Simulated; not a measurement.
The cell is the one relaxed in the Materials Project (mp-1066131), not relaxed further here; entries there can be hypothetical.

YTlS₂: DFT, r2SCAN, all-electron LAPW, scalar-relativistic.

```
CELL_PARAMETERS angstrom
2.00991 1.16042 7.48822
-2.00991 1.16042 7.48822
0.00000 -2.32085 7.48822
ATOMIC_POSITIONS crystal
Y 0.00000 0.00000 0.00000
Tl 0.50000 0.50000 0.50000
S 0.73287 0.73287 0.73287
S 0.26713 0.26713 0.26713
```

Settings: a Γ-centred 7×7×7 k mesh, Fermi–Dirac smearing of 0.01 eV, basis error target 1 meV/atom, no spin polarisation.

Output, results part:

```
SCF 1 converged in 10 iterations: F = -664715.902359 eV  dr2 = 5.98e-9
NSCF: frozen V_eff on 113 k-points
SCF converged after 10 iterations
Free energy (F): -664715.902359 eV
Harris-Foulkes:  -664715.902359 eV  (|F-HF|=2.21e-9)
Internal energy: -664715.902359 eV  (E = F + TS)
E sigma→0 (E₀):  -664715.902359 eV
Fermi energy:    10.418019 eV
--- Per-component energies (eV) ---
  E_band       = -7668.870570
  E_kinetic    = 749365.653721
  E_xc         = -14831.587740
  E_electrostatic = -1399249.968340  (all electrons and nuclei)
  E_smearing   = -0.000000  (= −TS)
  E_closure    = 0.000000  (closes the sum)
  Σ components = -664715.902359   (vs F -664715.902359, Δ=0.00e0)
  Basis errors (estimates in eV, not in F): energy 7.1e-4 per atom: plane waves 6.6e-4 (3.3e-4 summed), levels above the bands 1.3e-277, relativity 4.0e-7, radial functions 4.8e-5, core shells 3.9e-7; eigenvalues (radial functions only) 1.0e-5; not estimated: angular momenta, meshes, grids; target (lapw.basis_error) 1.0e-3; muffin-tin radii S 1.265 Å, Y 1.491 Å, Tl 1.622 Å
--- Forces (eV/Å), atoms counted from 1 ---
  atom   1  Y      0.00000000     0.00000000     0.00000000
  atom   2  Tl     0.00000000     0.00000000    -0.00000000
  atom   3  S      0.00000000    -0.00000000    -0.00764763
  atom   4  S      0.00000000     0.00000000     0.00764763
  max |Σ_I F_I| component: 0.00e0 eV/Å
--- Stress (GPa, compression-positive) ---
        0.022550       0.000000       0.000000
        0.000000       0.022550       0.000000
        0.000000       0.000000       0.120071
  P = ⅓ Tr σ = 0.0551 GPa (0.551 kbar)
--- Band table (eV; the first three rows and the last of 44) ---
  k-point 0: bands = ["-276.7442", "-276.7398", "-276.7398", "-199.6562", "-199.6562", "-142.3510", "-142.3510", "-142.3410", "-142.3410", "-142.3410", "-142.3410", "-138.1361", "-138.1337", "-138.1337", "-138.1296", "-138.1296", "-119.0474", "-101.0421", "-101.0416", "-101.0363", "-101.0363", "-101.0348", "-101.0348", "-101.0347", "-63.6810", "-63.6810", "-63.6343", "-34.2741", "-13.6763", "-13.5196", "-13.5196", "-3.5389", "-2.6497", "-1.7815", "-1.7815", "-1.7273", "-1.6455", "-1.6455", "2.9373", "6.8910", "6.8910", "7.4299", "7.5181", "8.3681", "8.3681", "12.4838", "12.4838", "12.9258", "13.5560", "14.9066", "14.9066", "15.7334", "15.7334", "16.4264"]
  k-point 1: bands = ["-276.7442", "-276.7398", "-276.7398", "-199.6562", "-199.6562", "-142.3510", "-142.3510", "-142.3410", "-142.3410", "-142.3410", "-142.3410", "-138.1361", "-138.1337", "-138.1337", "-138.1296", "-138.1296", "-119.0474", "-101.0421", "-101.0416", "-101.0363", "-101.0363", "-101.0348", "-101.0348", "-101.0347", "-63.6811", "-63.6810", "-63.6343", "-34.2718", "-13.6657", "-13.5614", "-13.5277", "-3.3920", "-2.7087", "-1.7811", "-1.7558", "-1.7079", "-1.6499", "-1.6207", "3.1522", "6.3676", "6.9365", "7.0028", "7.9392", "8.1721", "8.3754", "12.3081", "12.8442", "13.0273", "13.2503", "14.3626", "14.5110", "15.8661", "16.1664", "16.6876"]
  k-point 2: bands = ["-276.7442", "-276.7398", "-276.7398", "-199.6562", "-199.6562", "-142.3510", "-142.3510", "-142.3410", "-142.3410", "-142.3410", "-142.3410", "-138.1361", "-138.1337", "-138.1337", "-138.1296", "-138.1296", "-119.0474", "-101.0421", "-101.0416", "-101.0363", "-101.0363", "-101.0348", "-101.0348", "-101.0347", "-63.6813", "-63.6811", "-63.6343", "-34.2668", "-13.6581", "-13.6368", "-13.5460", "-3.0708", "-2.7932", "-1.7960", "-1.6974", "-1.6690", "-1.6598", "-1.5667", "3.6547", "6.0123", "6.2665", "6.9825", "7.7017", "7.8743", "8.3137", "11.9062", "12.8027", "13.5075", "13.5652", "13.8190", "14.2326", "15.7331", "16.3263", "16.4188"]
  k-point 43: bands = ["-276.7442", "-276.7398", "-276.7398", "-199.6562", "-199.6562", "-142.3510", "-142.3510", "-142.3410", "-142.3410", "-142.3410", "-142.3410", "-138.1361", "-138.1337", "-138.1337", "-138.1296", "-138.1296", "-119.0474", "-101.0421", "-101.0416", "-101.0363", "-101.0363", "-101.0348", "-101.0348", "-101.0347", "-63.6811", "-63.6810", "-63.6343", "-34.2718", "-13.6658", "-13.5614", "-13.5277", "-3.3006", "-2.8169", "-1.7851", "-1.7557", "-1.7063", "-1.6499", "-1.6395", "3.4296", "5.8419", "6.9259", "6.9798", "7.6312", "8.1854", "9.1177", "12.2328", "12.8471", "13.1322", "13.5341", "14.3819", "14.4508", "15.2465", "16.0896", "16.3808"]
--- Löwdin populations: 4 sites ---
  site symbol       q [e]
     0      Y     38.1481
     1     Tl     80.7870
     2      S     16.4882
     3      S     16.4882
  spilling = 0.000582 (of n_electrons = 152.000000)
```

populations.tsv:

```
# site	symbol	l	j	q
# orbitals = lowdin
# n_electrons = 152.000000
# spilling = 0.000582
# projection_atom_Y: 1s2 2s2 2p6 3s2 3p6 3d10 4s2 4p6 4d1 5s2
# projection_atom_Tl: 1s2 2s2 2p6 3s2 3p6 3d10 4s2 4p6 4d10 4f14 5s2 5p6 5d10 6s2 6p1
# projection_atom_S: 1s2 2s2 2p6 3s2 3p4
0	Y	0_1S	-	1.999998
0	Y	0_2S	-	1.999932
0	Y	0_3S	-	1.998842
0	Y	0_4S	-	1.973060
0	Y	0_5S	-	0.441287
0	Y	1_2P	-	5.999997
0	Y	1_3P	-	5.999930
0	Y	1_4P	-	5.991457
0	Y	2_3D	-	9.999953
0	Y	2_4D	-	1.743640
1	Tl	0_1S	-	2.000000
1	Tl	0_2S	-	1.999997
1	Tl	0_3S	-	1.999962
1	Tl	0_4S	-	1.999680
1	Tl	0_5S	-	1.996359
1	Tl	0_6S	-	1.883332
1	Tl	1_2P	-	6.000000
1	Tl	1_3P	-	5.999992
1	Tl	1_4P	-	5.999968
1	Tl	1_5P	-	5.998094
1	Tl	1_6P	-	0.916071
1	Tl	2_3D	-	9.999996
1	Tl	2_4D	-	9.999974
1	Tl	2_5D	-	9.993640
1	Tl	3_4F	-	13.999962
2	S	0_1S	-	1.999896
2	S	0_2S	-	1.992540
2	S	0_3S	-	1.704048
2	S	1_2P	-	5.999114
2	S	1_3P	-	4.792600
3	S	0_1S	-	1.999896
3	S	0_2S	-	1.992540
3	S	0_3S	-	1.704048
3	S	1_2P	-	5.999114
3	S	1_3P	-	4.792600
```

The run behind this (4 atoms in its input) took 76 s on one thread of Intel Xeon Platinum 8259CL (Skylake/Cascade Lake). The command was `dft run input.yaml --threads 1 --pin off --max-ram 4096MiB --backend cpu --events-out ev --progress --plain --runs-dir out`. The host was shared with other jobs. The program was a development build.
